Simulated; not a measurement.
Space group P6_3/mmc (No. 194). a = 5.544 Å, b = 5.544 Å, c = 4.425 Å, α = 90.00°, β = 90.00°, γ = 120.00°
```
atom  site  symmetry       x       y       z
  Ir    6h       mm2  0.6671  0.8336  0.7500
   W    2c      -6m2  0.6667  0.3333  0.7500
```

Equation of state of this Ir3W structure (not necessarily the ground state), with shape and atoms relaxed at each volume where symmetry leaves them free. It has no gap at any of these volumes. Theory: DFT PBE, scalar-relativistic, plane waves, PAW.

Cutoff 420 eV; k points 12×12×8 on the computed 8-atom cell (Γ-centred); Gaussian smearing, width 0.10 eV; no spin polarisation.

```
V (Å³/atom)  E − E(largest V) (meV/atom)  P (GPa)
     13.842                        13.29    25.25
     14.284                       -36.76    11.51
     14.725                       -52.06    -0.02
     15.167                       -38.22    -9.68
     15.609                         0.00   -17.75
```

**Question.** Fit a third-order Birch–Murnaghan equation, E = E0 + (9V0B0/16)·[(x − 1)³B0' + (x − 1)²(6 − 4x)] with x = (V0/V)^(2/3), to E(V).

**Answer.** V0 = 14.72 Å³/atom, B0 = 351 GPa, B0' = 4.9.

Spin-orbit coupling is left out, which matters for the bands of heavy elements.

It was relaxed from a Materials Project cell.

Run time: one of the runs behind this, the PBE cell relaxation (8 atoms in its input), took 2.2 min on one thread of Intel Xeon Platinum 8488C (Sapphire Rapids), with a peak memory of 0.9 GiB. Command: `dft run input.yaml --threads 1 --pin off --max-ram 2560MiB --backend cpu --events-out ev --progress --plain --runs-dir out`. The host was shared, so the time is rough. The program was a development build.
